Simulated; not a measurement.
# ZnSe: the cost of one run

Computed with an electronic-structure code (DFT LDA, scalar-relativistic, plane waves, PAW, unless a step's input says otherwise).

## Step 1: The system as given

Symmetry: P4/nmm, No. 129, tetragonal system. The conventional cell has a = 3.982 Å, b = 3.982 Å, c = 5.256 Å, α = 90.00°, β = 90.00°, γ = 90.00°. Around Zn (site symmetry -4m2) lie 4 Se at 2.48 Å and 4 Zn at 2.82 Å. Se (site symmetry 4mm) has 4 Zn at 2.48 Å as nearest neighbours.

As a file:

```
CELL_PARAMETERS angstrom
3.98248 0.00000 0.00000
0.00000 3.98248 0.00000
0.00000 0.00000 5.25614
ATOMIC_POSITIONS crystal
Zn 0.00000 0.00000 0.00000
Zn 0.50000 0.50000 0.00000
Se 0.00000 0.50000 0.27970
Se 0.50000 0.00000 0.72030
```

It goes back to an entry of the Materials Project, which need not be the stable form.

This cell was relaxed beforehand with the same method: volume 20.84 Å³/atom, gap on the mesh 1.56 eV.

## Step 2: The scan

The energy is mapped over a normal mode and a strain (zone-centre modes of the cell shown) (x along [1 0 0], y along [0 1 0], z along [0 0 1] of the conventional cell).

First coordinate, amplitude of mode 11 (203 cm⁻¹), largest displacement in the unstrained cell: 7 values from −0.064 Å. Second coordinate, equal normal strain along x, y and z: 7 values from −2.50 %.

Nothing else is relaxed (the pattern is fixed in fractional coordinates). Energies count from the relaxed high-symmetry cell. Points are written as (first, second).

The modes come from a phonon run on the reference cell, made beforehand.

Displacement patterns for an amplitude of 1 (Å):

```
atom     x1      y1     z1
 Zn1  0.000   1.000  0.000
 Zn2  0.000  -1.000  0.000
 Se3  0.000  -0.635  0.000
 Se4  0.000   0.635  0.000
```

## Step 3: The run at (−0.043 Å, −2.50 %)

Contents of input.yaml:

```yaml
crystal:
  lattice:
    - [3.882917231, 0.0, 0.0]
    - [0.0, 3.882917231, 0.0]
    - [0.0, 0.0, 5.1247381204]
  atoms:
    - { symbol: Zn, position: [0.0, -0.0107219643, 0.0] }
    - { symbol: Zn, position: [0.5, 0.5107219643, 0.0] }
    - { symbol: Se, position: [0.0, 0.5068031647, 0.2797006005] }
    - { symbol: Se, position: [0.5, -0.0068031647, 0.7202993995] }
basis:
  ecutwfc: 520.0
kpoints:
  mp_grid: { grid: [8, 8, 6] }
hamiltonian:
  xc: lda
  pseudopotentials: { kind: paw, paw: { folder: soft_1 } }
scf:
  occupations: { method: gaussian, width: 0.05 }
output:
  forces: true
  stress: true
  eigenvalues: true
```

Launch:

```sh
$ dft run input.yaml --threads 2 --pin off --max-ram 4096MiB --backend cpu --events-out ev --progress --plain --runs-dir out
```

Q: Estimate wall time and peak memory on 2 threads of Arm Neoverse N1, shared host.

About 29 s, with a peak of 0.58 GiB.
